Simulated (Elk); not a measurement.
Crystal: LiH.

```
Li H
1.0
     0.00000    2.03675    2.03675
     2.03675    0.00000    2.03675
     2.03675    2.03675    0.00000
Li H
1 1
Direct
  0.00000 0.00000 0.00000
  0.50000 0.50000 0.50000
```

Base run:

| Quantity | Value |
| --- | --- |
| Program | Elk 11.2.3 (patched build) |
| Functional | TB-mBJ |
| Potentials or basis | APW+lo |
| rgkmax | 8 |
| k mesh | 11 × 11 × 11 |
| Occupations | fermi-dirac, width 0.05 eV |
| Spin | no spin polarisation |

Its results: band gap on the k mesh 5.22 eV, direct.

Task: The run is repeated on the same cell with these changes: functional from TB-mBJ to PBE; tasks from [0, 21] to [0]. What comes out?

Result: Band gap on the k mesh 3.20 eV, direct.

Caveats: this is a model potential without an energy functional, so only levels have meaning (some runs); the mesh misses the band edges, which the band path finds closer together (some runs); an odd mesh through Γ misses points on the zone boundary, where band edges often lie (some runs).

Not every run made on this cell is shown here.

Wall times with 2 atoms in the input: PBE single point, 8.2 s; TB-mBJ band structure, 12 s. They ran on 4 threads of Arm Neoverse V1. Launch command: `OMP_NUM_THREADS=4 elk`. The times give a sense of scale, and aren't a controlled comparison. The hosts were shared with other jobs, which can slow a run.
